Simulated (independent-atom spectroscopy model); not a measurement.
Calculated for a thin film: kinematic factor at the mean atomic weight, Rutherford cross section in the laboratory frame with L'Ecuyer screening, area = atoms × cross section. Energy loss, isotope splitting and nuclear resonances are left out, resolution is ideal, and atoms about as light as the ion give no peak. Conditions: 1 MeV ⁴He ions, scattering angle 170°.

Question: Which composition gives this spectrum?

| energy (keV) | relative intensity |
| --- | --- |
| 362 | 1.8 |
| 818 | 17.9 |
| 892 | 100.0 |

In this model the signal per atom, relative to the largest, is 0.0177 for the peak at 362, 0.358 for the peak at 818, 1.00 for the peak at 892.

A. La₂Se₂O
B. La₄Se₃O₄
C. La₂SeO₂
D. La₂Se₃O₃

Answer: C. Assignments: 362 O, 818 Se, 892 La. Intensity over signal per atom gives O 1.8/0.0177 ≈ 100, Se 17.9/0.358 ≈ 50, La 100.0/1.00 ≈ 100, in the ratio 2 : 1 : 2.
